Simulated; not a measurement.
**LiTaO3: do energies and stresses tell the same story?**

All numbers below come from DFT r2SCAN, scalar-relativistic, plane waves, PAW.

Cutoff 500 eV; k points 6×6×6 on the computed 10-atom cell (Γ-centred); Gaussian smearing, width 0.02 eV; no spin polarisation.

Relaxed cell: R3c, a = 5.137 Å, b = 5.137 Å, c = 13.802 Å, α = 90.00°, β = 90.00°, γ = 120.00°, 10 atoms in the primitive cell.

Energies at zero smearing and pressures from the stress tensor, at volumes with shape and atoms relaxed:
| V (Å³/atom) | E − E(first) (meV/atom) | P (GPa) |
| --- | --- | --- |
| 9.882 | 0.00 | 9.38 |
| 10.198 | -13.42 | 4.29 |
| 10.513 | -17.55 | -0.01 |
| 10.828 | -13.85 | -3.63 |
| 11.144 | -3.80 | -6.49 |

Check P = −dE/dV between neighbouring volumes, and get the bulk modulus from the pressures alone.

With 1 eV/Å³ = 160.2 GPa:
```csv
middle V (Å³/atom),−ΔE/ΔV (GPa),mean P (GPa)
10.040,6.816,6.835
10.355,2.101,2.140
10.671,-1.880,-1.818
10.986,-5.108,-5.062
```

The two differ by 0.06 GPa at most. The mean of two end pressures misses the average over a step by about ΔV² P″/12, up to 0.08 GPa here; with that taken off 0.06 GPa remains, from the finite cutoff, the mesh or the relaxation's tolerance. Around V = 10.513 Å³/atom, the two neighbours give B = −V ΔP/ΔV = 10.513 × 7.92 / 0.631 = 131.9 GPa, against B0 = 130.9 GPa from the Birch–Murnaghan fit of the energies.

Spin–orbit coupling is left out, which can shift energies with elements as heavy as these.

Cost: 6 runs of about 18 core-minutes in all, on Intel Xeon Platinum 8223CL (Skylake/Cascade Lake) (shared hosts).